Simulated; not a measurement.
**SnTe: a single-point run**

Wanted: a converged single-point run for SnTe, and a check of what comes out. The structure is shown as the input types it.

The COD entry's cell or inner coordinates are ideal or old and differ from later refinements, so a difference from it is no clean test against experiment.

Method: density functional or hybrid calculation with the settings of its input, plane waves (as first typed).

1 further run of the same task is left out (it didn't finish).

### 1 The system as given

It takes space group Fm-3m (No. 225, cubic). Conventional cell: a = 6.379 Å, b = 6.379 Å, c = 6.379 Å, α = 90.00°, β = 90.00°, γ = 90.00°. Sn (site symmetry m-3m) is surrounded by 6 Te at 3.19 Å. Around Te (site symmetry m-3m) lie 6 Sn at 3.19 Å.

Coordinates:

```
CELL_PARAMETERS angstrom
0.00000 3.18935 3.18935
3.18935 0.00000 3.18935
3.18935 3.18935 0.00000
ATOMIC_POSITIONS crystal
Sn 0.00000 0.00000 0.00000
Te 0.50000 0.50000 0.50000
```

### 2 The run

input.yaml

```yaml
crystal:
  lattice:
    - [0.0, 3.189354573, 3.189354573]
    - [3.189354573, 0.0, 3.189354573]
    - [3.189354573, 3.189354573, 0.0]
  atoms:
    - { symbol: Sn, position: [0.0, 0.0, 0.0] }
    - { symbol: Te, position: [0.5, 0.5, 0.5] }
kpoints:
  mp_grid: { grid: [2, 4, 6] }
hamiltonian:
  xc: pbe
scf:
  occupations: { method: fermi_dirac, width: 0.02 }
  n_extra_bands: 4
output:
  forces: true
  stress: true
  eigenvalues: true
```

Launch:

```sh
$ dft run input.yaml --threads 4 --pin off --max-ram 3686MiB --backend cpu --events-out ev --progress --plain --runs-dir out
```

**Question.** How will this run end, and is anything wrong with its input?

The program finished normally, with warnings (symmetry narrowed by mesh). Its log warns: «crystal.symmetry: narrowed to the stabiliser of the k-point mesh — unitary ops 48 → 4; excluded 44 operations that carry a point of the 2×4×6 mesh (shift [0, 0 ...»

Look at the input: kpoints.mp_grid.grid is [2, 4, 6]. Unequal divisions along equivalent axes break the crystal's symmetry in the sampling.

To check: set kpoints.mp_grid.grid to [6, 6, 6].

Run times: of two timed runs behind this (inputs of 2 atoms), the shorter took 0.98 s of wall time and the longer 1.2 s, on 4 threads of Arm Neoverse N1. Among them: PBE single point, 0.98 s. The hosts were shared, and the program was a development build.
